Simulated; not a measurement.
ScAs: energy less free atoms and pressure against volume per atom

Results calculated with an electronic-structure code, not measured. Periodic Kohn-Sham DFT of a crystal at fixed atoms; pressure and stress are positive in compression; the energy is the free energy less that of spherical unpolarised free atoms; site moments are those in the method's own spheres, positive along +z.

Cell of the first row (space group Fm-3m, No. 225):
```
ScAs
1.0
      0.0000     2.6875     2.6875
      2.6875     0.0000     2.6875
      2.6875     2.6875     0.0000
Sc As
1 1
Direct
  0.00000 0.00000 0.00000
  0.50000 0.50000 0.50000
```

Settings of every row: method all-electron LAPW; functional LDA; relativity scalar; k mesh 10x10x10; filling fermi-dirac; smearing width 0.03 eV; basis error target 0.5 meV/atom; nucleus gaussian.

Atom start moment: 0 on all atoms.

| row | volume per atom (Å³) | energy less free atoms (eV/atom) | pressure (GPa) |
| --- | --- | --- | --- |
| 1 | 19.411 | -6.7201 | -1.171 |
| 2 | 19.824 | -6.7146 | -3.07 |
| 3 | 20.237 | -6.7045 | -4.774 |
| 4 | 20.443 | -6.6978 | -5.56 |
| 5 | 20.65 | ? | ? |
| 6 | 20.856 | -6.6816 | -7.011 |
| 7 | 21.063 | -6.6721 | -7.68 |
| 8 | 21.476 | -6.6507 | -8.915 |
| 9 | 21.889 | -6.6262 | -10.023 |

Question: what energy less free atoms and pressure should row 5 give?

Worked fit of energy less free atoms. Take u = (V_r/V)^(2/3) − 1 with V_r = 20.65 Å³ an atom, which is twice the finite (Eulerian) strain; such expansions in the strain, on which the Birch-Murnaghan equation of state is built, carry the rest volume and the bulk modulus. The shown rows have u = 0.04211, 0.02759, 0.01356, 0.00674, -0.0066, -0.01311, -0.02581, -0.0381. Least squares give energy less free atoms = −6.69016 − 1.2188 × u + 12.064 × u² eV/atom; a straight line predicts inner rows, each left out in turn, worse (root mean square 0.0061 against 2.9e-05 eV/atom). All shown rows lie on it to the printed digit. The withheld row has u = 0, so the fit gives −6.69016 − 1.2188 × (0) + 12.064 × (0)² = -6.6902 eV/atom.

The calculation gave -6.6902 eV/atom. The fit meets it to the printed digit.

Worked fit of pressure. Take u = (V_r/V)^(2/3) − 1 with V_r = 20.65 Å³ an atom, which is twice the finite (Eulerian) strain; such expansions in the strain, on which the Birch-Murnaghan equation of state is built, carry the rest volume and the bulk modulus. The shown rows have u = 0.04211, 0.02759, 0.01356, 0.00674, -0.0066, -0.01311, -0.02581, -0.0381. Least squares give pressure = −6.306 + 108.753 × u + 303.08 × u² + 241 × u³ GPa; a parabola predicts inner rows, each left out in turn, worse (root mean square 0.004 against 0.00087 GPa). The rows lie off it by 0.000, 0.000, 0.001, -0.001, 0.000, 0.000, 0.000, 0.000. The withheld row has u = 0, so the fit gives −6.306 + 108.753 × (0) + 303.08 × (0)² + 241 × (0)³ = -6.306 GPa.

The calculation gave -6.305 GPa. The fit lies 0.001 GPa (0.011 % of the column's range) below it, one unit of the last digit.

Timing: 9 timed runs behind this (inputs of 2 atoms) needed 11 to 23 s of wall time each (median 12 s), on one thread of Arm Neoverse V2. Launch command: `dft run input.yaml --threads 1 --pin off --max-ram 3072MiB --backend cpu --events-out ev --progress --plain --runs-dir out`. The hosts were shared, and the program was a development build.
